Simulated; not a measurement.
TiPd:

```
Pd Ti
1.0
     3.18000    0.00000    0.00000
     0.00000    3.18000    0.00000
     0.00000    0.00000    3.18000
Pd Ti
1 1
Cartesian
  0.0000 0.0000 0.0000
  1.5900 1.5900 1.5900
```

| Property | Result |
| --- | --- |
| Program | unnamed code |
| Task | relaxation of cell and atoms |
| Functional | BLYP |
| Potentials or basis | built-in PAW |
| Cutoff | 420 eV (not typed: the program's choice for these potentials) |
| k mesh | 8 × 8 × 8 |
| Occupations | fermi-dirac, width 0.05 eV |
| Spin | no spin polarisation |

At the start: volume 16.08 Å³/atom.

Question: Where does the relaxation end?

Answer: It ends after 5 steps and the volume is 16.71 Å³/atom (+3.9 %); space group Pm-3m (No. 221, to 0.05 Å).

The path:
```
step  energy change (eV)  largest force (eV/Å)  volume (Å³)
   1              0.0000                0.0000        32.16
   2             -0.0033                0.0000        34.64
   3             -0.0211                0.0000        33.50
   4             -0.0213                0.0000        33.42
   5             -0.0216                0.0000        33.42
```

Final structure:
```
Pd Ti
1.0
     3.22114    0.00000    0.00000
     0.00000    3.22114    0.00000
     0.00000    0.00000    3.22114
Pd Ti
1 1
Cartesian
  0.0000 0.0000 0.0000
  1.6106 1.6106 1.6106
```

Caveat: the plane-wave basis is chosen anew once the cell has moved, so the energies of steps on either side of that aren't comparable; the PAW data sets come from PBE, with cores solved anew for the run's functional, which leaves a small shift of forces and pressure.

Run time: the BLYP cell relaxation behind this (2 atoms in its input) took 1.3 s (wall time) on 2 threads of AMD EPYC 9R45 (Zen 5), with a peak memory of 0.35 GiB. Command: `dft run input.yaml --threads 2 --pin off --max-ram 5632MiB --backend cpu --events-out ev --progress --plain --runs-dir out`. The host was shared, and the program was a development build.
